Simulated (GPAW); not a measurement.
# BiSb (R3m) in GPAW: convergence with smearing width (eV)

Aim: find how far smearing width (eV) must go before the results for BiSb settle, at PBEsol. This setting moves, with any that are tied to it; all else stays.

Everything below comes from runs of GPAW 26.7.0. Logs are shortened: lines on timing, memory, paths and dates and some standing lists are left out, and cuts for length are marked. The log counts tension as positive stress, the text compression.

### Step 1. Starting point

It takes space group R3m (No. 160, trigonal). Conventional cell: a = 4.453 Å, b = 4.453 Å, c = 11.925 Å, α = 90.00°, β = 90.00°, γ = 120.00°. Bi (site symmetry 3m) is surrounded by 3 Sb at 3.01 Å. Sb (site symmetry 3m) is surrounded by 3 Bi at 3.01 Å.

The cell comes from a database or a generator and needn't be the stable form of this composition.

### Step 2. With smearing width (eV) 0.5

Input file run.py:

```python
from ase import Atoms
from ase.dft.bandgap import bandgap
from ase.io import write
from ase.units import GPa
from gpaw import GPAW, PW, setup_paths

setup_paths.insert(0, '.')

atoms = Atoms(['Bi', 'Sb'],
              cell=[[2.226295638, 1.2853523859, 3.97514957],
                    [-2.226295638, 1.2853523859, 3.97514957],
                    [0.0, -2.5707047718, 3.97514957]],
              scaled_positions=[[0.23196749, 0.23196749, 0.23196749],
                                [0.76803116, 0.76803116, 0.76803116]],
              pbc=True)

calc = GPAW(mode=PW(600),
            xc='PBEsol',
            kpts={'size': (5, 5, 5), 'gamma': True},
            occupations={'name': 'methfessel-paxton', 'width': 0.5, 'order': 1},
            nbands=25,
            convergence={'density': 1e-05, 'energy': 1e-05},
            maxiter=100,
            txt='gpaw.txt')
atoms.calc = calc
energy = atoms.get_potential_energy()
forces = atoms.get_forces()
stress = atoms.get_stress()
calc.write('gs.gpw')
write('result.traj', atoms)
print(f'Energy: {energy:.6f} eV')
print('Forces (eV/A):')
print(forces.round(4))
print('Stress (GPa):', (stress / GPa).round(3))
print('Fermi level:', round(calc.get_fermi_level(), 4), 'eV')
print(f'Gap: {bandgap(calc)[0]:.4f} eV, direct: {bandgap(calc, direct=True)[0]:.4f} eV')
```

Potentials or basis: PAW data sets generated in the run's folder for this functional, pw.

Launch:

```
$ gpaw-setup -f PBEsol Bi Sb
$ OMP_NUM_THREADS=1 python run.py
```

gpaw.txt:

```text
__  _  _
 | _ |_)|_||  |
 |__||  | ||/\| - 26.7.0

Input parameters:
  mode=PW(ecut=600.0),
  convergence={'density': 1e-05, 'energy': 1e-05},
  kpts=MonkhorstPack(size=(5, 5, 5), gamma=True),
  maxiter=100,
  nbands=25,
  occupations=Occupations(name='methfessel-paxton', width=0.5, order=1),
  xc=XC(name='PBEsol')

Diagonalizing LCAO Hamiltonian
Converting LCAO to pw mode

       Sb

       Bi

Atoms  # Å, Bohr magnetons
|   | symbol |        x |         y |        z |    initial magnetic moments |
|---|--------|----------|-----------|----------|-----------------------------|
| 0 |     Bi | 0.000000 | -0.000000 | 2.766316 | ( 0.0000,  0.0000,  0.0000) |
| 1 |     Sb | 0.000000 |  0.000000 | 9.159116 | ( 0.0000,  0.0000,  0.0000) |

Unit cell  # Å
| periodic |         x |         y |        z |  lengths |    angles |
|----------|-----------|-----------|----------|----------|-----------|
|      yes |  2.226296 |  1.285352 | 3.975150 | 4.733956 | 56.105247 |
|      yes | -2.226296 |  1.285352 | 3.975150 | 4.733956 | 56.105247 |
|      yes |  0.000000 | -2.570705 | 3.975150 | 4.733956 | 56.105247 |

Number of symmetries: 6
Symmetry operations  # r_c * U_cc + t_c -> r_c
|   | kind |            matrix            |
|---|------|------------------------------|
| 0 |  E   |  1, 0, 0,  0, 1, 0,  0, 0, 1 |
| 1 |  σ   |  1, 0, 0,  0, 0, 1,  0, 1, 0 |
| 2 |  σ   |  0, 1, 0,  1, 0, 0,  0, 0, 1 |
| 3 |  C3  |  0, 1, 0,  0, 0, 1,  1, 0, 0 |
| 4 |  C3  |  0, 0, 1,  1, 0, 0,  0, 1, 0 |
| 5 |  σ   |  0, 0, 1,  0, 1, 0,  1, 0, 0 |

BZ-sampling:
  Number of BZ points: 125
  Number of IBZ points: 19

  Monkhorst-Pack size: [5, 5, 5]
  Monkhorst-Pack shift: [0, 0, 0]

K-points  # in reciprocal-cell coordinates
|     |                                coordinates |     weight |
|-----|--------------------------------------------|------------|
|   0 | (  0.00000000,   0.00000000,   0.00000000) | 0.00800000 |
|   1 | (  0.20000000,   0.00000000,  -0.20000000) | 0.04800000 |
|   2 | (  0.20000000,   0.00000000,   0.00000000) | 0.04800000 |
|   3 | (  0.20000000,   0.20000000,  -0.20000000) | 0.04800000 |
|   4 | (  0.20000000,   0.20000000,   0.00000000) | 0.04800000 |
|   5 | (  0.20000000,   0.20000000,   0.20000000) | 0.01600000 |
|   6 | (  0.40000000,  -0.20000000,  -0.20000000) | 0.04800000 |
|   7 | (  0.40000000,   0.00000000,  -0.40000000) | 0.04800000 |
|   8 | (  0.40000000,   0.00000000,  -0.20000000) | 0.09600000 |
|   9 | (  0.40000000,   0.00000000,   0.00000000) | 0.04800000 |
| ... |                                            |            |
|  18 | (  0.40000000,   0.40000000,   0.40000000) | 0.01600000 |

Plane wave coefficients: 2291
Cutoff: 600.0 eV

Spin-components: 1 (collinear spins)
Bands:           25
Projectors:      12
Spin-degeneracy: 2
Datatype:        complex128

Parallelization:
  kpt:    1
  domain: 1
  band:   1

Density:
  Valence electrons: 30.0
  Components: 1
  Grid points: [27 27 27]
  Charge: 0.0  # |e|

Potential:
  Grid points: [27 27 27]

species:
  Bi:
    name:    Bismuth
    Z:       83.0
    valence: 15
    core:    68
    charge:  0.0  # [|e|]
    compensation charges:
      type: gauss
      rc: 0.38  # [Å]
      lmax: 2
    cutoffs:
      filter: 2.23  # [Å]
      core: 2.33  # [Å]
    projectors
    | kind |    occ | energy [eV] | rcut [Å] |
    |------|--------|-------------|----------|
    |   6s |  2.000 |     -14.443 |    1.286 |
    |   6p |  3.000 |      -4.606 |    1.275 |
    |   5d | 10.000 |     -27.097 |    1.349 |
    |    s |        |      12.769 |    1.286 |
    |    p |        |      22.605 |    1.275 |
    |    d |        |       0.114 |    1.349 |

    Using partial waves for Bi as LCAO basis

  Sb:
    name:    Antimony
    Z:       51.0
    valence: 15
    core:    36
    charge:  0.0  # [|e|]
    compensation charges:
      type: gauss
      rc: 0.36  # [Å]
      lmax: 2
    cutoffs:
      filter: 2.23  # [Å]
      core: 2.23  # [Å]
    projectors
    | kind |    occ | energy [eV] | rcut [Å] |
    |------|--------|-------------|----------|
    |   5s |  2.000 |     -12.861 |    1.154 |
    |   5p |  3.000 |      -4.846 |    1.233 |
    |   4d | 10.000 |     -33.456 |    1.196 |
    |    s |        |      14.351 |    1.154 |
    |    p |        |      22.365 |    1.233 |
    |    d |        |      -6.245 |    1.196 |

    Using partial waves for Sb as LCAO basis

Reference energy: -760898.679690  # eV

eigensolver:
  PPCG
  Converge bands: occupied
  niter=2

density mixing:
  MSR1-Mixer
  Pratt-step length: 0.05
  Maximum mixing coefficient: 0.75
  Old densities: 10
  SVD Regularization: 0.005
  Good broyden scale: 1.0
  Trust region scale: 1.0
  Backstep threshold: 4.0
  History deletion threshold: 6.0
  Fourier metric: weight=20.0, sigma=0.015

occupation numbers:
  Methfessel-Paxton:
    width: 0.5000  # eV
    order: 1

poisson solver:
  ecut: 4800.0  # eV

xc functional:
  name: PBEsol with 2 nearest neighbor stencil

convergence criteria:
- Maximum integral of absolute [dens]ity change: 1e-05 electrons / valence electron
- Maximum [total energy] change in last 3 cyles: 1e-05 eV / valence electron
- Maximum integral of absolute [eigenst]ate change: 4e-08 eV^2 / valence electron
maximum number of iterations: 100

SCF iterations
|iter     | |      energy | eigst |  dens |
|---------|-|-------------|-------|-------|
|iter:   1| |   -9.978739 | +0.03 |       |
|iter:   2| |   -9.979904 | -2.21 | -1.65 |
|iter:   3| |   -9.961790 | -3.00 | -1.68 |
|iter:   4| |   -9.963762 | -3.44 | -2.19 |
|iter:   5| |   -9.964047 | -4.27 | -2.58 |
|iter:   6| |   -9.964140 | -4.95 | -3.14 |
|iter:   7| |   -9.964160c| -5.76 | -3.77 |
|iter:   8| |   -9.964162c| -6.82 | -4.45 |
|iter:   9| |   -9.964162c| -7.43c| -4.89 |
|iter:  10| |   -9.964162c| -8.41c| -5.41c|

Converged in 10 steps
Energy contributions relative to reference atoms: (reference = -760898.679690)

Energy contributions:
  Kinetic:          12.728488
  Coulomb:         -13.071347
  Zero:             -1.291798
  External:          0.000000
  Xc:               -8.340836
  Entropy:           0.016997
  Spinorbit:         0.000000
  ----------------------------
  Free energy:      -9.958497
  Extrapolated:     -9.964162

dipole moment: (0.000000, -0.000000, -1.329769)  # |e|*Ang

Fermi level: 5.873
Eigenvalues  # (at kpt = [0.000, 0.000, 0.000])
| band index |      eig [eV] | occ [0-2] |
|------------|---------------|-----------|
|          0 |       -23.051 |     2.000 |
|        ... |               |           |
|          7 |       -17.204 |     2.000 |
|          8 |       -17.202 |     2.000 |
|          9 |       -17.202 |     2.000 |
|         10 |        -6.837 |     2.000 |
|         11 |        -0.356 |     2.000 |
|         12 |         4.065 |     2.000 |
[... 8 lines left out ...]
|         21 |        12.324 |    -0.000 |
|         22 |        12.450 |    -0.000 |
|        ... |               |           |
|         24 |        13.292 |    -0.000 |

Gap: 0.323 eV
Transition (v -> c):
  (s=0, k=13, n=14, [0.40, 0.20, 0.20]) -> (s=0, k=9, n=15, [0.40, 0.00, 0.00])
Direct/indirect transitions are different
Direct gap: 0.615 eV
Transition at: (s=0, k=13, n=14, [0.40, 0.20, 0.20])

Forces  # eV/Ang
|        x |       y |        z |
|----------|---------|----------|
| -0.00000 | 0.00000 | -0.07579 |  # Bi   0
|  0.00000 | 0.00000 |  0.07580 |  # Sb   1

Stress tensor  # eV/Ang^3
|        x |        y |        z |
|----------|----------|----------|
| 0.010559 | 0.000000 | 0.000000 |
| 0.000000 | 0.010559 | 0.000000 |
| 0.000000 | 0.000000 | 0.014811 |

# Writing to gs.gpw (mode='')
```

Wall time 23 s (1 thread of Arm Neoverse V2, shared host); peak memory 0.17 GiB.

What came out:

```
Free energy            : -9.9585 eV
Pressure               : -1.9 GPa
Largest force          : 0.076 eV/Å
Band gap on the k mesh : 0.32 eV, indirect (least direct gap 0.61 eV)
```

### Step 3. With smearing width (eV) 0.3

run.py, as its differences from that of step 2:

```diff
@@ -19,3 +19,3 @@
             kpts={'size': (5, 5, 5), 'gamma': True},
-            occupations={'name': 'methfessel-paxton', 'width': 0.5, 'order': 1},
+            occupations={'name': 'methfessel-paxton', 'width': 0.3, 'order': 1},
             nbands=25,
```

Potentials or basis: PAW data sets generated in the run's folder for this functional, pw.

Launch:

```
$ gpaw-setup -f PBEsol Bi Sb
$ OMP_NUM_THREADS=1 python run.py
```

It took 23 s on 1 thread of Arm Neoverse V2, shared host; peak memory 0.17 GiB.

What came out:

```yaml
Free_energy: -9.9614 eV
Pressure: -1.9 GPa
Largest_force: 0.062 eV/Å
Band_gap_on_the_k_mesh: 0.32 eV, indirect (least direct gap 0.61 eV)
```

### Step 4. With smearing width (eV) 0.2

run.py, as its differences from that of step 3:

```diff
@@ -19,3 +19,3 @@
             kpts={'size': (5, 5, 5), 'gamma': True},
-            occupations={'name': 'methfessel-paxton', 'width': 0.3, 'order': 1},
+            occupations={'name': 'methfessel-paxton', 'width': 0.2, 'order': 1},
             nbands=25,
```

Launch:

```
$ gpaw-setup -f PBEsol Bi Sb
$ OMP_NUM_THREADS=1 python run.py
```

It took 23 s on 1 thread of Arm Neoverse V2, shared host; peak memory 0.17 GiB.

Results (log left out):

```
Free energy            : -9.9619 eV
Pressure               : -1.9 GPa
Largest force          : 0.055 eV/Å
Band gap on the k mesh : 0.32 eV, indirect (least direct gap 0.61 eV)
```

### Step 5. With smearing width (eV) 0.15

run.py, as its differences from that of step 4:

```diff
@@ -19,3 +19,3 @@
             kpts={'size': (5, 5, 5), 'gamma': True},
-            occupations={'name': 'methfessel-paxton', 'width': 0.2, 'order': 1},
+            occupations={'name': 'methfessel-paxton', 'width': 0.15, 'order': 1},
             nbands=25,
```

Launch:

```
$ gpaw-setup -f PBEsol Bi Sb
$ OMP_NUM_THREADS=1 python run.py
```

Wall time 23 s (1 thread of Arm Neoverse V2, shared host); peak memory 0.17 GiB.

The run converged. Its results:

```
Free energy            : -9.9623 eV
Pressure               : -1.9 GPa
Largest force          : 0.055 eV/Å
Band gap on the k mesh : 0.32 eV, indirect (least direct gap 0.61 eV)
```

### Step 6. With smearing width (eV) 0.1

run.py, as its differences from that of step 5:

```diff
@@ -19,3 +19,3 @@
             kpts={'size': (5, 5, 5), 'gamma': True},
-            occupations={'name': 'methfessel-paxton', 'width': 0.15, 'order': 1},
+            occupations={'name': 'methfessel-paxton', 'width': 0.1, 'order': 1},
             nbands=25,
```

Potentials or basis: PAW data sets generated in the run's folder for this functional, pw.

Launch:

```
$ gpaw-setup -f PBEsol Bi Sb
$ OMP_NUM_THREADS=1 python run.py
```

Wall time 24 s (1 thread of Arm Neoverse V2, shared host); peak memory 0.17 GiB.

The run converged. Its results:

* Free energy: -9.9627 eV
* Pressure: -1.9 GPa
* Largest force: 0.054 eV/Å
* Band gap on the k mesh: 0.32 eV, indirect (least direct gap 0.61 eV)

### Step 7. With smearing width (eV) 0.05

run.py, as its differences from that of step 6:

```diff
@@ -19,3 +19,3 @@
             kpts={'size': (5, 5, 5), 'gamma': True},
-            occupations={'name': 'methfessel-paxton', 'width': 0.1, 'order': 1},
+            occupations={'name': 'methfessel-paxton', 'width': 0.05, 'order': 1},
             nbands=25,
```

Launch:

```
$ gpaw-setup -f PBEsol Bi Sb
$ OMP_NUM_THREADS=1 python run.py
```

Wall time 24 s (1 thread of Arm Neoverse V2, shared host); peak memory 0.17 GiB.

It converged, with:

- Free energy: -9.9629 eV
- Pressure: -1.9 GPa
- Largest force: 0.054 eV/Å
- Band gap on the k mesh: 0.32 eV, indirect (least direct gap 0.61 eV)

### Step 8. With smearing width (eV) 0.025

run.py, as its differences from that of step 7:

```diff
@@ -19,3 +19,3 @@
             kpts={'size': (5, 5, 5), 'gamma': True},
-            occupations={'name': 'methfessel-paxton', 'width': 0.05, 'order': 1},
+            occupations={'name': 'methfessel-paxton', 'width': 0.025, 'order': 1},
             nbands=25,
```

Launch:

```
$ gpaw-setup -f PBEsol Bi Sb
$ OMP_NUM_THREADS=1 python run.py
```

Wall time 23 s (1 thread of Arm Neoverse V2, shared host); peak memory 0.17 GiB.

Results (log left out):

| Property | Result |
| --- | --- |
| Free energy | -9.9629 eV |
| Pressure | -1.9 GPa |
| Largest force | 0.054 eV/Å |
| Band gap on the k mesh | 0.32 eV, indirect (least direct gap 0.61 eV) |

### Step 9. With smearing width (eV) 0.01

run.py, as its differences from that of step 8:

```diff
@@ -19,3 +19,3 @@
             kpts={'size': (5, 5, 5), 'gamma': True},
-            occupations={'name': 'methfessel-paxton', 'width': 0.025, 'order': 1},
+            occupations={'name': 'methfessel-paxton', 'width': 0.01, 'order': 1},
             nbands=25,
```

Potentials or basis: PAW data sets generated in the run's folder for this functional, pw.

Launch:

```
$ gpaw-setup -f PBEsol Bi Sb
$ OMP_NUM_THREADS=1 python run.py
```

Run time: 23 s. Hardware: 1 thread of Arm Neoverse V2, shared host; peak memory 0.17 GiB.

Results (log left out):

| Property | Result |
| --- | --- |
| Free energy | -9.9630 eV |
| Pressure | -1.9 GPa |
| Largest force | 0.054 eV/Å |
| Band gap on the k mesh | 0.32 eV, indirect (least direct gap 0.61 eV) |

### Step 10. Summary

```tsv
smearing width (eV)	energy less the tightest run, at zero smearing (meV/atom)	largest force (eV/Å)	SCF cycles	CPU time (s)	peak memory (GiB)
0.5	-0.59	0.076	10	23	0.17
0.3	0.53	0.062	10	23	0.17
0.2	0.37	0.055	10	23	0.17
0.15	0.07	0.055	10	23	0.17
0.1	0.07	0.054	10	24	0.17
0.05	0.04	0.054	10	24	0.17
0.025	0.01	0.054	10	23	0.17
0.01	0.00	0.054	10	23	0.17
```

Against the tightest run, the energy stays within 1 meV/atom from 0.5 on; the largest force stays within 0.005 eV/Å from 0.2 on. The tightest run that finished is the yardstick and may itself not be fully converged.

Caveats: this smearing can pin the Fermi level at a band edge; spin-orbit coupling is left out, which as a rule narrows the gap of such compounds by several tenths of an eV; an odd mesh through Γ misses points on the zone boundary, where band edges often lie.
